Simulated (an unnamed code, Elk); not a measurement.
Spin–orbit splittings in ZrAg

```
Zr Ag
1.0
     3.46800    0.00000    0.00000
     0.00000    3.46800    0.00000
     0.00000    0.00000    6.60300
Zr Ag
2 2
Direct
  0.00000 0.50000 0.64500
  0.50000 0.00000 0.35500
  0.00000 0.50000 0.10500
  0.50000 0.00000 0.89500
```

Atom numbers follow the list: Zr1, Zr2, Ag3, Ag4.

The conventional cell has a = 3.468 Å, b = 3.468 Å, c = 6.603 Å, α = 90.00°, β = 90.00°, γ = 90.00°. Zr (atom 1) has 5 Ag at 2.96 to 3.04 Å and 4 Zr at 3.11 Å as nearest neighbours. Ag (atom 3) has 4 Ag at 2.82 Å and 5 Zr at 2.96 to 3.04 Å as nearest neighbours.

The cell is COD entry 1509569, as deposited and not checked against the literature; nothing was relaxed.

Levels of theory: DFT, PBE, all-electron APW+lo, Dirac cores, scalar-relativistic bands (Elk 11.2.3 with local patches); DFT, PBE, all-electron APW+lo, Dirac cores, scalar-relativistic bands with second-variational spin-orbit coupling (Elk 11.2.3 with local patches).

The runs use a Γ-centred 10×10×5 k mesh, Fermi–Dirac smearing of 0.0544 eV, R·Kmax = 8 on the mean sphere radius, lmax = 10, no spin polarisation; the unnamed code's LAPW agrees with Elk's plain run of this crystal in finding no gap (where the two part, Elk's levels and gaps are left out).

Levels between -8 and 5 eV, each run counted from its own valence-band top where it has a gap, else its Fermi level. Scalar levels are listed once for both spins; with the coupling every spinor state is counted. Levels near the edges of the range can cross them.

Problem. At Γ (0.000, 0.000, 0.000) the scalar-relativistic levels are -7.14, -6.33, -6.08, -5.47, -5.17 (×2), -4.97, -4.70, -4.62 (×2), -3.99, -3.47, -2.09, -1.50, 0.82 (×2), 1.02, 1.60, 2.28, 3.42 (×2), 3.49, 4.11. What are they with spin–orbit coupling?

Solution. -7.15 (×2), -6.37 (×2), -6.13 (×2), -5.60 (×2), -5.43 (×2), -5.03 (×2), -4.86 (×2), -4.71 (×2), -4.62 (×2), -4.55 (×2), -3.95 (×2), -3.47 (×2), -2.08 (×2), -1.50 (×2), 0.77 (×2), 0.85 (×2), 1.02 (×2), 1.60 (×2), 2.29 (×2), 3.37 (×2), 3.47 (×2), 3.49 (×2), 4.11 (×2).

Wall time with 4 atoms in the input: unnamed code, 65 s, on one thread (processor not recorded). The unnamed code was a development build.
